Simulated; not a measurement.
# GaSb (F-43m), a vibration from a frozen displacement

These are results of DFT r2SCAN, scalar-relativistic, plane waves, PAW, not measurements. Settings: plane waves to 500 eV, k-mesh 6×6×6 (Γ-centred), Gaussian smearing 0.05 eV. Spin–orbit coupling is left out, which matters for the heavy elements here. No spin polarisation. Energies are free energies at this smearing, counted from the undisturbed cell; pressure is positive in compression.

The undisturbed cell (relaxed at this level):

```
Ga Sb
1.0
     6.13230    0.00000    0.00000
     0.00000   -6.13230    0.00000
     0.00000    0.00000   -6.13230
Ga Sb
4 4
Direct
  0.00000 0.00000 0.00000
  0.50000 0.50000 0.00000
  0.50000 0.00000 0.50000
  0.00000 0.50000 0.50000
  0.75000 0.75000 0.75000
  0.25000 0.25000 0.75000
  0.25000 0.75000 0.25000
  0.75000 0.25000 0.25000
```

Atom 1 (Ga) is moved by x along the Cartesian unit vector (-0.707, 0.707, 0.000); the cell and all other atoms stay fixed. The cell's volume is 230.61 Å³; the moved atoms weigh 69.723 u together and the others 696.209 u.

| x (Å) | ΔE (meV/cell) | total force on the moved atoms along the move (eV/Å) | pressure (GPa) |
| --- | --- | --- | --- |
| -0.1000 | 40.50 | 0.8127 | 0.0586 |
| -0.0600 | 14.55 | 0.4855 | 0.0222 |
| -0.0200 | 1.61 | 0.1615 | 0.0040 |
| 0.0000 | 0.00 | 0.0000 | 0.0018 |
| 0.0400 | 6.46 | -0.3231 | 0.0108 |
| 0.0800 | 25.88 | -0.6486 | 0.0381 |

Task: What frequency belongs to this motion?

Result: The force constant is k = −dF/dx = 8.076 eV/Å², from the parabola through x = -0.0200, 0 and 0.0400. In every cell the moved atoms swing against the rest, so the mass is μ = m₁m₂/(m₁ + m₂) = 63.376 u, and ν̃ = 521.5 cm⁻¹ × √(|k|/μ) = 186 cm⁻¹. The pattern needn't be a normal mode: ν̃² is then a weighted mean of the squared nonzero frequencies at the zone centre of this cell, taken without macroscopic field, so it lies between the lowest and the highest of them.

Task: How far does the harmonic law reach?

Result: At x = -0.100 Å, kx²/2 = 40.38 meV against the computed 40.50 meV (+0.3 %): the well is still close to harmonic there.

Cost: 6 runs of about 7.8 core-minutes in all, on Intel Xeon 6975P-C (Granite Rapids) (shared hosts).